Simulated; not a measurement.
**Deforming ScAg**

```
Sc Ag
1.0
     3.41200    0.00000    0.00000
     0.00000    3.41200    0.00000
     0.00000    0.00000    3.41200
Sc Ag
1 1
Direct
  0.50000 0.50000 0.50000
  0.00000 0.00000 0.00000
```

Atom numbers follow the list: Sc1, Ag2.

The cell is COD entry 1509537, as deposited and not checked against the literature; nothing was relaxed.

The calculation used DFT, PBEsol, all-electron LAPW, scalar-relativistic.

Numerical set-up: a Γ-centred 10×10×10 k mesh, Fermi–Dirac smearing of 0.05 eV, basis error target 0.5 meV/atom, no spin polarisation.

The unchanged cell is at -2.17 GPa.

In a metal, stresses and small energies carry noise from the k mesh.

x, y and z are the Cartesian axes of the cell as listed; fractional coordinates follow a strain, and an engineering shear is twice the off-diagonal strain component.

Q: With this change (equal xy, yz and zx engineering shear strains of -2 %), what becomes of the energy and stress?

A: Energy change +3 meV/atom; stress change (xx, yy, zz, yz, xz, xy) 0.08, 0.08, 0.08, 0.88, 0.88, 0.88 GPa, compression positive.

Q: With this change (equal xy, yz and zx engineering shear strains of -1 %), what becomes of the energy and stress?

A: Energy change under 1 meV/atom; stress change (xx, yy, zz, yz, xz, xy) 0.02, 0.02, 0.02, 0.42, 0.42, 0.42 GPa, compression positive.

Q: With this change (equal xy, yz and zx engineering shear strains of +1 %), what becomes of the energy and stress?

A: Energy change under 1 meV/atom; stress change (xx, yy, zz, yz, xz, xy) 0.02, 0.02, 0.02, -0.39, -0.39, -0.39 GPa, compression positive.

With equal xy, yz and zx engineering shear strains of +2 %: energy change +3 meV/atom; stress change (xx, yy, zz, yz, xz, xy) 0.07, 0.07, 0.07, -0.78, -0.78, -0.78 GPa, compression positive.

Timing: 5 timed runs behind this (inputs of 2 atoms) took 9.9 to 28 s of wall time each (median 27 s), on one thread of Arm Neoverse V1 or Intel Xeon 6975P-C (Granite Rapids). Launch command: `dft run input.yaml --threads 1 --pin off --max-ram 3072MiB --backend cpu --events-out ev --progress --plain --runs-dir out`. The hosts were shared, so the times are rough. The program was a development build.
